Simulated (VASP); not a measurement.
The system is SrGe2Pd2.

```
Pd Sr Ge
1.0
    -2.20098    2.20098    5.14075
     2.20098   -2.20098    5.14075
     2.20098    2.20098   -5.14075
Pd Sr Ge
2 1 2
Direct
  0.75000 0.25000 0.50000
  0.25000 0.75000 0.50000
  0.00000 0.00000 0.00000
  0.37029 0.37029 0.00000
  0.62971 0.62971 0.00000
```

The cell is a database's computed one.

| Quantity | Value |
| --- | --- |
| Program | VASP 6.6.1 |
| Task | relaxation of cell and atoms |
| Functional | PBE |
| Potentials or basis | VASP PAW PBE potentials, release 64 (Pd, Sr_sv, Ge_d) |
| Cutoff | 600 eV |
| k mesh | 9 × 9 × 9 |
| Occupations | fermi-dirac, width 0.05 eV |
| Spin | no spin polarisation |

At the start: pressure 2.5 GPa; volume 19.92 Å³/atom.

How do energy, volume and symmetry change on relaxing?

Over 6 steps the energy falls by 4.1 meV/atom and the volume is 20.47 Å³/atom (+2.7 %); space group I4/mmm (No. 139, to 0.05 Å).

The path:
| step | energy change (eV) | largest force (eV/Å) | pressure (GPa) | volume (Å³) |
| --- | --- | --- | --- | --- |
| 1 | 0.0000 | 0.1324 | 2.48 | 99.61 |
| 2 | -0.0093 | 0.1902 | -1.61 | 104.13 |
| 3 | -0.0199 | 0.0599 | -0.03 | 102.18 |
| 4 | -0.0199 | 0.0561 | 0.20 | 102.13 |
| 5 | -0.0202 | 0.0385 | 0.04 | 102.22 |
| 6 | -0.0205 | 0.0138 | 0.01 | 102.35 |

Final structure:
```yaml
crystal:
  lattice:
    - [-2.22270, 2.22270, 5.17915]
    - [2.22270, -2.22270, 5.17915]
    - [2.22270, 2.22270, -5.17915]
  atoms:
    - { symbol: Pd, position: [0.75000, 0.25000, 0.50000] }
    - { symbol: Pd, position: [0.25000, 0.75000, 0.50000] }
    - { symbol: Sr, position: [0.00000, 0.00000, 0.00000] }
    - { symbol: Ge, position: [0.36999, 0.36999, 0.00000] }
    - { symbol: Ge, position: [0.63001, 0.63001, 0.00000] }
```

Time and hardware: the PBE cell relaxation behind this (5 atoms in its input) needed 14 min (wall time) on one MPI rank of Intel Xeon 6975P-C (Granite Rapids). The command was `mpirun -np 1 vasp_std > vasp.out`. The host was shared, so the time is rough.
